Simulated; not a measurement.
# TiTe2 (P-3m1): a series of runs, part 2 of 2

## 4. Relaxation of cell and atoms, revPBE

input.yaml reads:

```yaml
crystal:
  lattice:
    - [3.777, 0.0, 0.0]
    - [-1.8885, 3.2709779501, 0.0]
    - [0.0, 0.0, 6.498]
  atoms:
    - { symbol: Te, position: [0.3333333333, 0.6666666667, 0.7372] }
    - { symbol: Te, position: [0.6666666667, 0.3333333333, 0.2628] }
    - { symbol: Ti, position: [0.0, 0.0, 0.0] }
kpoints:
  mp_grid: { grid: [8, 8, 4] }
scf:
  occupations: { method: fermi_dirac, width: 0.05 }
hamiltonian:
  xc: revpbe
  pseudopotentials: { kind: all_electron, lapw: { basis_error: 0.002 } }
output:
  forces: true
  stress: true
relax:
  f_tol: 0.02
  max_steps: 60
  cell: {}
```

Potentials or basis: all-electron LAPW, scalar-relativistic.

Started as:

```
> dft run input.yaml --threads 2 --pin off --max-ram 6144MiB --backend cpu --events-out ev --progress --plain --runs-dir out
```

Log:

```text
Warning: RAYON_NUM_THREADS=2 ignored (pool sized by the plan → 2); use --threads N
The last accepted step is kept in <dir> (removed where the run ends without a failure and the disk answers)
LAPW: plane waves up to 7.895 Å⁻¹, error target 2.0e-3 eV per atom; small_component_spin mean_spin; Ti in spheres of 1.305 Å, 12 of its electrons in bands, Dirac shells []; Te in spheres of 1.381 Å, 24 of its electrons in bands, Dirac shells [] (how accurate: hamiltonian.pseudopotentials.lapw.basis_error, Limitations)
Engine: dft, aarch64-unknown-linux-gnu
Pseudopotentials: kind: all_electron
Pseudopotential: Te, LAPW, valence charge 24, lapw/all_electron/scalar/gaussian/Te, Koelling and Harmon's equation, gaussian nucleus
Pseudopotential: Ti, LAPW, valence charge 12, lapw/all_electron/scalar/gaussian/Ti, Koelling and Harmon's equation, gaussian nucleus
Functional definition: revPBE
[... 305 lines left out ...]
  k-point 2: bands = ["-152.8972", "-152.8972", "-102.9371", "-102.9371", "-102.9371", "-102.9371", "-102.8881", "-102.8881", "-51.5528", "-30.2652", "-30.2652", "-30.2614", "-30.2614", "-30.2227", "-30.2227", "-30.2218", "-30.2218", "-30.2041", "-30.2033", "-27.7396", "-27.7396", "-27.7073", "-5.7498", "-4.9462", "2.0217", "4.6349", "4.6349", "4.7265", "6.5348", "6.5348", "6.6836", "7.1610", "7.1610", "9.3600", "9.3600", "10.7662"]
  k-point 34: bands = ["-152.8972", "-152.8972", "-102.9371", "-102.9371", "-102.9371", "-102.9371", "-102.8881", "-102.8881", "-51.5502", "-30.2628", "-30.2583", "-30.2563", "-30.2562", "-30.2266", "-30.2264", "-30.2240", "-30.2231", "-30.1992", "-30.1988", "-27.7734", "-27.7613", "-27.6885", "-4.0610", "-4.0499", "2.0465", "2.5492", "3.0836", "3.6618", "4.1983", "4.2368", "6.9967", "7.3515", "7.3552", "8.2706", "8.7676", "11.3400"]
--- Relaxed structure (16 steps of the walk, 16 accepted, 1 SCFs on fresh bases) ---
  F+E_penalty+E_count = -393019.98046605 eV   max|allowed force component| = 2.643e-3 eV/Å   (the final SCF, on the basis selected at the relaxed cell)
  cell:  # Å, volume = 124.0228 Å³
    - [3.7938411808790913, -2.4907168882089956e-33, 2.5936864841223334e-16]
    - [-1.8969205904395456, 3.2855628405648467, -1.2968432420611667e-16]
    - [4.462212013187982e-16, 6.478965059476083e-33, 9.949758349543085]
  atoms:
    - { symbol: Te, position: [0.33333333333333326, 0.6666666666666665, 0.8248770997718768] }
    - { symbol: Te, position: [0.6666666666666665, 0.33333333333333326, 0.175122900228123] }
    - { symbol: Ti, position: [4.798431894016898e-35, -9.161562619544717e-36, -8.008880313835674e-19] }
```

Run time: 2.5 min. Hardware: 2 threads of Arm Neoverse V2, shared host; peak memory 0.45 GiB.

What came out:

```
Free energy                            : -393019.9805 eV
Relaxed volume                         : 41.34 Å³/atom
Relaxed cell                           : a = 3.794 Å, b = 3.794 Å, c = 9.950 Å, α = 90.00°, β = 90.00°, γ = 120.00°
Space group after relaxing (to 0.05 Å) : P-3m1 (No. 164)
Energy gained by relaxing              : 37.6 meV/atom
Ionic steps                            : 17
Pressure after relaxing                : 0.0 GPa
Band gap on the k mesh                 : none (metal or under the smearing width)
```

Forces in eV/Å, atoms in the order of the input:
```
Te   0.000  0.000 -0.003
Te   0.000  0.000  0.003
Ti   0.000  0.000  0.000
```

Step by step:
```
step  energy change (eV)  largest force (eV/Å)  volume (Å³)
   1              0.0000                0.0689        80.28
   2             -0.0391                0.1111        88.99
   3             -0.0516                0.0926        88.63
   4             -0.0604                0.0281        89.32
   5             -0.0749                0.0073        91.89
   6             -0.0862                0.0440        95.41
   7             -0.0959                0.0589        99.67
   8             -0.1030                0.0368       103.98
   9             -0.1077                0.0047       107.83
  10             -0.1093                0.0952       112.09
  11             -0.1106                0.0932       116.41
  12             -0.1124                0.0189       119.52
  13             -0.1125                0.0122       120.31
  14             -0.1126                0.0056       122.32
  15             -0.1127                0.0008       123.31
  16             -0.1127                0.0025       124.02
  17             -0.1129                0.0026       124.02
```

Final structure:
```xyz
3
Lattice="3.7938 0.0000 0.0000 -1.8969 3.2856 0.0000 0.0000 0.0000 9.9498" Properties=species:S:1:pos:R:3 pbc="T T T"
Te    0.0000    2.1904    8.2073
Te    1.8969    1.0952    1.7424
Ti    0.0000    0.0000    0.0000
```

Caveat: the volume moved by over 15 %; this functional lacks dispersion, which binds the layers, so the pressure and a relaxed spacing across them are unreliable, and here the layers came unbound. Zero-point motion and thermal expansion aren't in these numbers.

## 5. Overview

```tsv
level	gap on the mesh (eV)	pressure (GPa)	relaxed volume (Å³/atom)
PBEsol	-	0.0	25.41
RPBE	none	0.0	38.59
revPBE	none	0.0	41.34
```

Alike in all rows: task relaxation of cell and atoms; potentials or basis all-electron LAPW, scalar-relativistic; no spin polarisation; cell relaxed; k mesh 8 × 8 × 4; smearing fermi-dirac 0.05 eV; basis error allowed 0.002 eV/atom.

Caveats: the volume moved by over 15 % (some runs); this functional lacks dispersion, which binds the layers, so the pressure and a relaxed spacing across them are unreliable, and here the layers came unbound (some runs); this functional lacks dispersion, which binds the layers, so the pressure and a relaxed spacing across them are unreliable (some runs).

Compare energies only between runs with the same functional and basis.
